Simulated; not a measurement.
A (001) slab of Hf$_{3}$N$_{2}$ (R-3m (No. 166)), 12 planes, outer planes Hf (top) and Hf (bottom), with 12 atoms (Hf8N4) in a surface cell of A = 8.831 Å², as cut from the bulk:

```yaml
crystal:
  lattice:
    - [3.19335, 0.00000, 0.00000]
    - [-1.59667, 2.76552, 0.00000]
    - [0.00000, 0.00000, 32.93040]
  atoms:
    - { symbol: Hf, position: [0.66667, 0.33333, 0.22775] }
    - { symbol: Hf, position: [0.00000, 0.00000, 0.30410] }
    - { symbol: N, position: [0.33333, 0.66667, 0.34396] }
    - { symbol: Hf, position: [0.66667, 0.33333, 0.38296] }
    - { symbol: N, position: [0.00000, 0.00000, 0.42196] }
    - { symbol: Hf, position: [0.33333, 0.66667, 0.46183] }
    - { symbol: Hf, position: [0.66667, 0.33333, 0.53817] }
    - { symbol: N, position: [0.00000, 0.00000, 0.57804] }
    - { symbol: Hf, position: [0.33333, 0.66667, 0.61704] }
    - { symbol: N, position: [0.66667, 0.33333, 0.65604] }
    - { symbol: Hf, position: [0.00000, 0.00000, 0.69590] }
    - { symbol: Hf, position: [0.33333, 0.66667, 0.77225] }
```

All numbers below come from DFT PBEsol, scalar-relativistic, plane waves, PAW. Plane waves to 420 eV, a k mesh through Γ of 12×12×1 on the computed 12-atom cell and Gaussian smearing (0.10 eV); no spin polarisation. The cell repeats along c with a dipole correction in the vacuum.

The relaxed slab holds 2 formula units of Hf3N2 and 2 further Hf. Against those formula units in the bulk and the further Hf in its standard state it lies 2.215 eV higher. The formation energy of Hf3N2 from the standard states is -7.867 eV a formula unit (uncorrected, no zero-point or thermal terms).

Problem. Over what range can the chemical potential of Hf vary, and what is the surface energy at both ends?

Solution. In contact with the bulk, 3μ(Hf) + 2μ(N) is fixed. With Δμ counted from the standard states, Δμ(Hf) ≤ 0 keeps elemental Hf from forming, and Δμ(N) ≤ 0 requires Δμ(Hf) ≥ ΔH/3 = -2.622 eV. Other compounds of Hf and N can narrow this range. Then γ, the mean of both faces, = [2.215 eV − 2.00·Δμ(Hf)]/(2A). At the Hf-rich end (Δμ = 0): 2.215/(2 × 8.831) × 16.02 = 2.01 J/m². At the Hf-poor end: (2.215 + 5.244)/(2 × 8.831) × 16.02 = 6.77 J/m².

Problem. How does its energy depend on growth conditions?

Solution. It carries an excess of Hf, so its energy falls by 1.81 J/m² for each eV that μ(Hf) rises: Hf-rich conditions lower it; whether it appears depends on the other terminations.

The surface costs 2.01 J/m² at the Hf-rich end and 6.77 J/m² at the Hf-poor end. The rise reflects the price of holding surplus metal that could otherwise bind nitrogen, not a change in the surface itself. The plane sequence shows where this surplus sits: two complete Hf–N–Hf–N–Hf blocks, each capped on its outer side by one more Hf plane. That cap has lost the nitrogen it would bond to in the next block and rests on another Hf plane, so it is probably held by delocalised metallic d bonding, much like a thin skin of elemental Hf. The strongly polar-covalent Hf–N bonds inside the blocks stay intact. As the two faces of the cut are equivalent by inversion, the mean should also describe each face singly, provided relaxation keeps that symmetry. Hf termination does not in itself imply excess Hf: a cut between blocks would also expose Hf, yet leave a stoichiometric slab whose surface energy is independent of the chemical potential, making it the natural competitor under Hf-poor conditions.

Time and hardware: 6 of the runs behind this (inputs of 2 to 12 atoms) took 1.2 s to 8.6 min of wall time each (median 34 s), on 1 to 4 threads of Intel Xeon 6975P-C (Granite Rapids) or Intel Xeon at 2.5 GHz (Skylake/Cascade Lake), where recorded. For example: PBEsol single point (2 runs, 5 to 12 atoms), 21 to 47 s each on one thread; PBEsol relaxation (12 atoms), 7.2 min on one thread; PBEsol cell relaxation (5 atoms), 8.6 min on 2 threads. Launch command of the longest: `dft run input.yaml --threads 2 --pin off --max-ram 5120MiB --backend cpu --events-out ev --progress --plain --runs-dir out`. This isn't a like-for-like benchmark. Some hosts were shared with other jobs. The program was a development build.
